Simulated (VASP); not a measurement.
Set up this calculation in VASP 6.6.1, as the native input.

```
Task                   : single point
Functional             : r2SCAN
Potentials or basis    : VASP PAW PBE potentials, release 64 (Sr_sv, H, Ge_d, Ga_d)
Cutoff                 : 520 eV
k mesh                 : 5 × 5 × 4
Occupations            : tetrahedron
Spin                   : no spin polarisation
Dipole correction      : no
Further INCAR settings : ALGO = Normal; EDIFF = 1e-06; NBANDS = 27
```

SrGaGeH:

```xyz
4
Lattice="4.2434 0.0000 0.0000 -2.1217 3.6749 0.0000 0.0000 0.0000 4.9941" Properties=species:S:1:pos:R:3 pbc="T T T"
Sr    0.0000    0.0000    0.0000
H     2.1219    1.2248    4.5227
Ge   -0.0002    2.4500    2.1984
Ga    2.1219    1.2248    2.7892
```

One way to write it, as run:

POSCAR

```
SrGaGeH
1.0
    4.2433700000      0.0000000000      0.0000000000
   -2.1216850000      3.6748710000      0.0000000000
    0.0000000000      0.0000000000      4.9941340000
Sr H Ge Ga
1 1 1 1
Direct
    0.0000000000      0.0000000000      0.0000000000
    0.6667000000      0.3333000000      0.9056000000
    0.3333000000      0.6667000000      0.4402000000
    0.6667000000      0.3333000000      0.5585000000
```

INCAR.step1

```
SYSTEM = SrGaGeH
ALGO     = Normal         ! electronic algorithm
EDIFF    = 1E-4           ! SCF threshold, eV
ENCUT    = 520            ! plane-wave cutoff, eV
GGA      = PE             ! functional
ISMEAR   = -5             ! smearing method
LASPH    = .TRUE.         ! aspherical terms in the spheres
LCHARG   = .FALSE.        ! write CHGCAR
LREAL    = .FALSE.        ! projectors in reciprocal space
LWAVE    = .TRUE.         ! write WAVECAR
NBANDS   = 27             ! bands
NELM     = 80             ! most SCF steps
PREC     = Accurate       ! precision mode
SIGMA    = 0.1            ! smearing width, eV
```

INCAR.step2

```
SYSTEM = SrGaGeH
ALGO     = Normal         ! electronic algorithm
EDIFF    = 1E-6           ! SCF threshold, eV
ENCUT    = 520            ! plane-wave cutoff, eV
ISIF     = 2              ! what is computed and relaxed
ISMEAR   = -5             ! smearing method
ISTART   = 1            
LASPH    = .TRUE.         ! aspherical terms in the spheres
LCHARG   = .FALSE.        ! write CHGCAR
LMIXTAU  = .TRUE.       
LREAL    = .FALSE.        ! projectors in reciprocal space
LWAVE    = .FALSE.        ! write WAVECAR
METAGGA  = R2SCAN         ! meta-GGA
NBANDS   = 27             ! bands
NELM     = 80             ! most SCF steps
PREC     = Accurate       ! precision mode
SIGMA    = 0.1            ! smearing width, eV
```

KPOINTS

```
k-points
0
G
  5 5 4
  0 0 0
```

Potentials or basis: VASP PAW PBE potentials, release 64 (Sr_sv, H, Ge_d, Ga_d).

Launch:

```console
$ cat potpaw_PBE.64/Sr_sv/POTCAR potpaw_PBE.64/H/POTCAR potpaw_PBE.64/Ge_d/POTCAR potpaw_PBE.64/Ga_d/POTCAR > POTCAR
$ cp INCAR.step1 INCAR
$ mpirun -np 1 vasp_std > vasp.out
$ cp INCAR.step2 INCAR
$ mpirun -np 1 vasp_std > vasp.out
```

Results of the run:

```json
{"Pressure": "-0.9 GPa", "Largest force": "0.050 eV/Å", "Band gap on the k mesh": "0.79 eV, direct"}
```

Caveat: the PAW data sets were made with another functional, which shifts forces and pressure a little; an odd mesh through Γ misses points on the zone boundary, where band edges often lie.

Run time: 77 s on 1 thread of Intel(R) Xeon(R) 6975P-C (Granite Rapids) (shared host), peak memory 0.26 GiB.
